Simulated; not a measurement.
What does this script print? It uses the Python package of the program (0.2.0).

Contents of `gdincu4.xyz`:
```text
6
Lattice="0.0 3.60272518 3.60272518 3.60272518 0.0 3.60272518 3.60272518 3.60272518 0.0" Properties=species:S:1:pos:R:3:initial_magmoms:R:1 pbc="T T T"
Gd    0.00000000    0.00000000    0.00000000  7.00
In    5.40408777    5.40408777    5.40408777  0.00
Cu    2.70552138    2.70552138    2.70552138  0.00
Cu    2.70552138    4.49992894    4.49992894  0.00
Cu    4.49992894    4.49992894    2.70552138  0.00
Cu    4.49992894    2.70552138    4.49992894  0.00
```

The script, `plan_gdincu4.py`:
```python
"""Dry run for GdInCu4: grids, bands and k-points."""

import warnings

import dft as az

warnings.simplefilter("ignore", az.DeckWarning)

system = az.Crystal.from_extxyz("gdincu4.xyz")

job = (
    system.calculation()
    .accuracy("low")
    .kpoints(length=12)
    .spin("collinear")
    .pseudopotentials("paw", source="dft")
    .occupations("Methfessel-Paxton", width=0.1)
    .functional("lda")
    .scf(extra_bands=12)
)
session = job.session()
print("features:", ", ".join(session.active_features))
print("SCF threshold (eV):", session.dr2_threshold)
planned = session.plan(dry_run=True)
told = planned.describe()
for name in ("ecut_ev", "ecutrho_ev", "n_bands", "nominal_top_band", "n_pw_range", "fft_dense", "fft_smooth", "n_sym_ops", "cell_volume_ang3"):
    print(f"{name:18s} {told[name]}")
for notice in planned.prep()["deck_notices"]:
    print("resolved:", notice["kind"])
```

```console
$ python plan_gdincu4.py
features: LowAccuracy, AnyPaw, Paw, LdaXc, FractionalOccupations, MethfesselPaxtonSmearing, CollinearSpin
SCF threshold (eV): 1e-07
ecut_ev            710.0
ecutrho_ev         5680.0
n_bands            70
nominal_top_band   58
n_pw_range         [3996, 4040]
fft_dense          [64, 64, 64]
fft_smooth         [45, 45, 45]
n_sym_ops          24
cell_volume_ang3   93.52407045196799
resolved: structure_snapped_to_symmetry_deviation_below_warning_threshold
resolved: cutoff_auto_derived
resolved: cutoff_auto_derived
resolved: low_ecutrho_ratio
resolved: extra_bands_typed
resolved: moment_headroom_below_auto
resolved: empty_state_headroom_below_auto
resolved: mixing_algorithm_auto_resolved
resolved: check_enabled
```

The structure comes from a database and needn't be a stable phase.

Run time: the run behind this (6 atoms in its input) needed 0.8 s (wall time) on one thread of Arm Neoverse V1. The host was shared, so the time is rough. The program was a development build.
